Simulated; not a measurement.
FeI2:

```xyz
3
Lattice="4.0400 0.0000 0.0000 -2.0200 3.4987 0.0000 0.0000 0.0000 6.7500" Properties=species:S:1:pos:R:3 pbc="T T T"
I     2.0200    1.1662    5.0625
I     0.0000    2.3325    1.6875
Fe    0.0000    0.0000    0.0000
```

- Program: an electronic-structure code
- Task: relaxation of cell and atoms
- Functional: PBE
- Potentials or basis: built-in PAW
- Cutoff: 420 eV (not typed: the program's choice for these potentials)
- k mesh: 8 × 8 × 4
- Occupations: fermi-dirac, width 0.05 eV
- Spin: collinear spin, ferromagnetic start
- Starting moments: [0.0, 0.0, 3.0] μB

At the start: volume 31.80 Å³/atom.

Q: Where does the relaxation end?

A: It ends after 12 steps and the volume is 36.31 Å³/atom (+14.2 %); space group P-3m1 (No. 164, to 0.05 Å); moment 4.00 μB per cell.

Step by step:
```tsv
step	energy change (eV)	largest force (eV/Å)	volume (Å³)
1	0.0000	0.5818	95.41
2	-0.0388	0.4051	98.82
3	-0.0727	0.0168	99.09
4	-0.0783	0.0355	100.02
5	-0.0833	0.0046	102.37
6	-0.0835	0.0003	103.64
7	-0.0864	0.0007	103.64
8	-0.0870	0.0024	104.63
9	-0.0875	0.0052	107.28
10	-0.0874	0.0062	108.49
11	-0.0873	0.0061	108.94
12	-0.0881	0.0059	108.94
```

Final structure:
```cif
data_structure
_symmetry_space_group_name_H-M 'P 1'
_symmetry_Int_Tables_number 1
_cell_length_a 4.0256
_cell_length_b 4.0256
_cell_length_c 7.7622
_cell_angle_alpha 90.000
_cell_angle_beta 90.000
_cell_angle_gamma 120.000
_cell_volume 108.94
loop_
_atom_site_label
_atom_site_type_symbol
_atom_site_fract_x
_atom_site_fract_y
_atom_site_fract_z
_atom_site_occupancy
I1 I 0.66667 0.33333 0.79267 1
I2 I 0.33333 0.66667 0.20733 1
Fe1 Fe 0.00000 0.00000 0.00000 1
```

Caveat: the plane-wave basis is chosen anew once the cell has moved, so the energies of steps on either side of that aren't comparable; this functional lacks dispersion, which binds the layers, so the pressure and a relaxed spacing across them are unreliable; the volume moved by +14 % from the deposited cell, more than functionals usually miss.

A run of the PBE cell relaxation behind this (3 atoms in its input) took 87 s of wall time on 2 threads of Arm Neoverse V2, with a peak memory of 0.51 GiB. The command was `dft run input.yaml --threads 2 --pin off --max-ram 5632MiB --backend cpu --events-out ev --progress --plain --runs-dir out`. The host was shared, so the time is rough. The program was a development build.
